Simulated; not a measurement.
# HBr (Cmc2_1), two-dimensional strain map

The calculation used DFT r2SCAN, scalar-relativistic, plane waves, PAW. The runs took a 500 eV cutoff, a Γ-centred 6×6×4 mesh and Gaussian smearing (0.05 eV). No spin polarisation. Energies are free energies at this smearing, counted from the undisturbed cell; pressure is positive in compression.

Reference structure (as given, not relaxed at this level; it stands at 2.4 GPa, and it needn't be the usual structure):

```xyz
4
Lattice="3.0600 -2.7200 0.0000 3.0600 2.7200 0.0000 0.0000 0.0000 5.6140" Properties=species:S:1:pos:R:3 pbc="T T T"
H     3.0600   -2.3120    4.6091
H     3.0600    2.3120    1.8021
Br    3.0600   -1.3600    0.0000
Br    3.0600    1.3600    2.8070
```

The cell holds molecules and no dispersion correction was added, so their binding is poorly described.

The cell is strained by p along both x and y and by q along z, fractional coordinates fixed. Points are written (p, q).

Energy above the undisturbed cell in meV/atom (a dash: not computed):

```
 p \ q  -0.050  -0.025  0.000  0.025  0.050
-0.050   108.9    70.9   41.2   19.2    4.4
-0.025    69.8    39.6   16.8    0.9   -8.5
 0.000    39.6    16.5    0.0  -10.3  -14.8
 0.025    17.3     0.6  -10.2  -15.5  -15.5
 0.050     1.9    -9.0  -14.7  -15.4  -11.4
```

Pressure in GPa:

```
 p \ q  -0.050  -0.025  0.000  0.025  0.050
-0.050     8.7     7.0    5.4    3.9    2.7
-0.025     6.7     5.1    3.8    2.5    1.5
 0.000     4.9     3.6    2.4    1.4    0.5
 0.025     3.5     2.3    1.3    0.4   -0.4
 0.050     2.3     1.3    0.4   -0.4   -1.0
```

Gap on the k-mesh in eV:

```
 p \ q  -0.050  -0.025  0.000  0.025  0.050
-0.050    5.79    5.65   5.51   5.37   5.23
-0.025    5.71    5.58   5.46   5.33   5.20
 0.000    5.64    5.52   5.41   5.29   5.17
 0.025    5.57    5.46   5.35   5.25   5.14
 0.050    5.50    5.40   5.30   5.20   5.10
```

Cost: 25 runs of about 5.6 core-minutes in all, on Arm Neoverse V1 (shared hosts).